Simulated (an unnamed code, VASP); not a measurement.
**W2C in VASP and in the unnamed code**

```
CELL_PARAMETERS angstrom
3.07005 0.00000 0.00000
-1.53502 2.65874 0.00000
0.00000 0.00000 4.67843
ATOMIC_POSITIONS crystal
W 0.66667 0.33333 0.25367
W 0.33333 0.66667 0.74633
C 0.00000 0.00000 0.00000
```

The cell comes from a database or a generator and needn't be the stable form of this composition.

Alike in both runs: task single point; functional HSE(alpha, omega); k mesh 5 × 5 × 3; occupations fermi-dirac, width 0.05 eV; no spin polarisation.

```csv
,VASP,unnamed code
version,VASP 6.6.1,unnamed code
potentials or method,"VASP PAW PBE potentials, release 64 (W_sv, C)",unnamed-code PAW
plane-wave cutoff (eV),520,420
valence electrons in the cell,32,32
```

|  | VASP | unnamed code | unnamed code less VASP |
| --- | --- | --- | --- |
| gap on the k mesh at the Fermi level (eV) | none | none | - |
| pressure (GPa) | -6.5 | -6.8 | -0.29 |
| largest component of the traceless stress (GPa) | 1.15 | 1.21 | +0.066 |
| rms of the force components (eV/Å) | 0.256 | 0.278 | +0.0215 |

Atom by atom the forces differ by 0.021 eV/Å (rms over components). A gap of «none» marks a metal or a gap that the smearing closes.

Caveats: the k mesh is coarse (spacing up to 0.47 Å⁻¹), so the values aren't converged, least of all with exact exchange; the PAW data sets were made with another functional, which shifts forces and pressure a little (VASP); the PAW data sets come from PBE, with cores solved anew for the run's functional, which leaves a small shift of forces and pressure (unnamed code); the thresholds are loose for stress (unnamed code). Spin-orbit coupling is left out, which matters for the levels of W.

Time and hardware:

- unnamed code: 12 s of wall time on 1 NVIDIA H100 GPU, with 2 threads of an AMD EPYC 7R13 (Zen 3).

Each time is that of a single run on a host shared with other jobs, which can slow it. A run may also have computed things that aren't shown. The unnamed code was a development build.
